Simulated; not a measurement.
## FeCo₃: how the energy converges with the cutoff

FeCo₃, Pm-3m, a = 3.536 Å. The structure is a Materials Project entry; whether it is the stable form wasn't checked. The program: PBE, PAW, cutoff varied, Γ-centred 12×12×12 mesh on 4 atoms, Gaussian smearing 0.10 eV; collinear spin, largest moment 2.6 μB. Single points at one geometry, the cutoff alone changed; ΔE is the energy at zero smearing over the run at 850 eV (runs within 0.3 meV/atom of it are left out). The run at 150 eV ended in another magnetic state and is left out. The runs up to 380 eV lie under the cutoff recommended for these PAW datasets.

```
cutoff (eV)  ΔE (meV/atom)
        200       20591.20
        250        3970.29
        300         512.35
        350          46.05
        380          10.57
        420           4.26
        460           2.89
        520              ?
        600           0.57
```

Problem. Assume ΔE falls exponentially with the cutoff, fit y = ln ΔE against x, the cutoff in eV, to the other rows, and predict the missing value.

Solution. y = 9.933, 8.287, 6.239, 3.830, 2.358, 1.449, 1.061, -0.562. Means x = 370.0, y = 4.0744; Σ(Δx)² = 112200, ΣΔxΔy = -3134; the slope is their ratio. y = 14.41 − 0.02793 x, a factor of ten per 82 eV. At 520 eV this gives ΔE = 0.89 meV/atom. The run gave 1.19, a ratio of 0.75. Between neighbouring rows the decay runs from a factor of ten per 47 eV to one per 250 eV, so one exponential is only a rough guide. The fast fall gives way to a slow tail, so a fit to low cutoffs promises convergence too early.

Timing: 12 of the runs behind this (PBE single point; inputs of 4 atoms) took 13 to 74 s of wall time each (median 31 s), on one thread of Arm Neoverse V2 or Intel Xeon Platinum 8259CL (Skylake/Cascade Lake). Launch command: `dft run input.yaml --threads 1 --pin off --max-ram 2560MiB --backend cpu --events-out ev --progress --plain --runs-dir out`. The hosts were shared with other jobs. The program was a development build.
